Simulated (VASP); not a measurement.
A run of VASP 6.6.1 is set up as follows.

Contents of INCAR:

```
PREC = Accurate
ENCUT = 600
EDIFF = 1E-6
ISMEAR = -1
SIGMA = 0.05
LREAL = F
LASPH = T
NELM = 100
ALGO = Normal
ISIF = 3
LWAVE = F
LCHARG = F
GGA = RE
IVDW = 12
IBRION = 2
NSW = 60
EDIFFG = -0.005
```

The input KPOINTS:

```
Automatic mesh
0
Gamma
  5 5 5
```

The input POSCAR:

```
Sr3SnO
1.0
    5.1200000000      0.0000000000      0.0000000000
    0.0000000000      5.1200000000      0.0000000000
    0.0000000000      0.0000000000      5.1200000000
Sn Sr O
1 3 1
Direct
    0.0000000000      0.0000000000      0.0000000000
    0.5000000000      0.5000000000      0.0000000000
    0.5000000000      0.0000000000      0.5000000000
    0.0000000000      0.5000000000      0.5000000000
    0.5000000000      0.5000000000      0.5000000000
```

Potentials or basis: VASP PAW PBE potentials, release 64 (Sn_d, Sr_sv, O).

Run with:

```bash
$ cat potpaw_PBE.64/Sn_d/POTCAR potpaw_PBE.64/Sr_sv/POTCAR potpaw_PBE.64/O/POTCAR > POTCAR
$ mpirun -np 1 vasp_std > vasp.out
```

(1) Estimate the dispersion energy per atom.

(2) Estimate the relaxed volume.

(3) Predict the relaxed cell.

(4) Estimate the band gap on the k mesh.

Results:

(1) -0.506 eV.

(2) 26.76 Å³/atom.

(3) a = 5.114 Å, b = 5.114 Å, c = 5.114 Å, α = 90.00°, β = 90.00°, γ = 90.00°.

(4) none (metal or under the smearing width).

Caveat: the PAW data sets were made with another functional, which shifts forces and pressure a little; pairwise dispersion overbinds metals, which lowers pressure and volume.

Time and hardware: the revPBE+D3(BJ) cell relaxation behind this (5 atoms in its input) took 60 s of wall time on one MPI rank of Intel Xeon Platinum 8488C (Sapphire Rapids). The host was shared with other jobs.
